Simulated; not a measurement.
# What moves the pressure of LuHg?

```xyz
2
Lattice="3.6100 0.0000 0.0000 0.0000 3.6100 0.0000 0.0000 0.0000 3.6100" Properties=species:S:1:pos:R:3 pbc="T T T"
Lu    1.8050    1.8050    1.8050
Hg    0.0000    0.0000    0.0000
```

Atom numbers follow the list: Lu1, Hg2.

The conventional cell has a = 3.610 Å, b = 3.610 Å, c = 3.610 Å, α = 90.00°, β = 90.00°, γ = 90.00°. Lu (atom 1) is surrounded by 8 Hg at 3.13 Å. Hg (atom 2) is surrounded by 8 Lu at 3.13 Å.

Structure from Materials Project entry mp-2522 (possibly hypothetical), not relaxed further.

Level of theory: DFT, PBE, all-electron LAPW, scalar-relativistic.

The runs use a Γ-centred 10×10×10 k mesh, Fermi–Dirac smearing of 0.05 eV, basis error target 0.5 meV/atom, no spin polarisation.

Spin–orbit coupling is off unless a change turns it on.

In this reference run the pressure is 2.8 GPa (positive in compression). Each change below is made alone, on the same k mesh, with fractional coordinates held unless an atom is moved; x, y and z are the Cartesian axes.

Order the changes by the shift of the pressure, most negative first.
A. x and y strained by +1 %, z held
B. volume scaled by 0.97
C. atom 1 (Lu) moved by (0.0462, 0.0462, 0.0462) Å
D. volume scaled by 1.03

D (-2.3 GPa), A (-1.6 GPa), C (+0.1 GPa), B (+2.7 GPa).

Timing: 5 timed runs behind this (inputs of 2 atoms) took 32 s to 2.2 min of wall time each (median 43 s), on one thread (processor not recorded). Launch command of the longest: `dft run input.yaml --threads 1 --pin off --max-ram 2048MiB --backend cpu --events-out ev --progress --plain --runs-dir out`. The program was a development build.
